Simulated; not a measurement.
Electrostatic potentials at the O nuclei in Na₄BeAlSi₄ClO₁₂

Cell: a COD entry whose atoms were relaxed with PBE, the cell held.

Space group I-4 (No. 82); a = 8.6400, c = 8.8730 Å.

```csv
site,Wyckoff,site symmetry,x,y,z
Na,8g,1,0.1519,0.1960,0.1795
Be,2c,-4..,0.0000,0.5000,0.2500
Al,2d,-4..,0.5000,0.0000,0.2500
Si,8g,1,0.0142,0.2538,0.4958
Cl,2a,-4..,0.0000,0.0000,0.0000
O12,8g,1,0.1509,0.1327,0.4379
O16,8g,1,0.3476,0.0412,0.6495
O20,8g,1,0.4185,0.1470,0.1372
```

One atom of each set is listed; the run and its k-mesh use a cell of 23 atoms with edges of 7.55, 7.55, 7.55 Å.

Computed with an electronic-structure code: DFT, PBE, plane waves and PAW, scalar-relativistic, 420 eV cutoff, Γ-centred 4×4×4 k-points, Fermi–Dirac smearing 0.02 eV.

The potential at a nucleus is that of all electrons and the other nuclei. A higher potential binds the core electrons more strongly, so differences between sites of one element are the initial-state part of core-level shifts.

Task: Rank the O sites by the potential at the nucleus, lowest first, and give each against the lowest.
A. O16: 1 Si at 1.60 Å, 1 Be at 1.63 Å, angle 142°; also 2 Na at 2.29–2.61 Å
B. O20: 1 Si at 1.63 Å, 1 Al at 1.76 Å, angle 132°; also 1 Na at 2.37 Å
C. O12: 2 Si at 1.66 Å, angle 139°; also 2 Na at 2.36–3.11 Å

Result: A (0.00 V), B (0.72 V), C (1.27 V).

Cost: a run of the calculation behind this (23 atoms in its input) took 98 s (wall time) on one thread of AMD EPYC 9R14 (Zen 4). Command: `dft run input.yaml --threads 1 --pin off --max-ram 3072MiB --backend cpu --events-out ev --progress --plain --runs-dir out`. The host was shared, so the time is rough. The program was a development build.
